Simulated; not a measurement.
# What DFT gives for SrSeO$_{3}$

```xyz
10
Lattice="6.6054 0.0000 0.0000 0.0000 5.5042 0.0000 -1.3408 0.0000 4.2735" Properties=species:S:1:pos:R:3 pbc="T T T"
Sr    4.1687    1.3761    1.4842
Sr    1.0959    4.1282    2.7893
Se    0.9487    1.3761    0.2731
Se    4.3159    4.1282    4.0004
O    -0.1890    1.3761    2.8782
O     5.4536    4.1282    1.3953
O     1.9375    2.6723    0.7449
O     3.3271    5.4244    3.5286
O     3.3271    2.8319    3.5286
O     1.9375    0.0798    0.7449
```

Method: PBE, no spin polarisation; PAW, plane waves to 420 eV, 4×5×6 Γ-centred mesh, fermi-dirac occupations (width 0.1 eV), atoms fixed.

Task: Where is the largest force?

Result: The largest is on O5 (and as large on other atoms): 1.20 eV/Å, components (0.06, 0.00, -1.20). It makes 176° with the line to a nearest neighbour, Se3 at 1.68 Å, pointing away from it.

Task: Describe some of the short contacts.

Result: Se–O at 1.68 Å: least valence density 1.50 e/Å³ and ELF 0.70 there, a shared, covalent-like contact. Sr–O at 2.64 Å: least valence density 0.18 e/Å³ and ELF 0.08 there, a closed-shell (ionic or weak) contact. These are pseudo-fields; inside the PAW spheres they differ from the all-electron ones.

Task: Is there a gap, and of what kind?

Result: The gap is 3.88 eV, direct at the points sampled.

Task: What is the formation energy?

Result: -1.88 eV an atom against the elements' usual phases (free molecules for gases, crystals otherwise, with no correction for O₂ or N₂), so it is bound against them; other compounds may still compete. Relaxing would lower it.

Origin: a database entry at a rescaled volume.

The run behind this (10 atoms in its input) took 1.7 min on one thread (processor not recorded). The program was a development build.
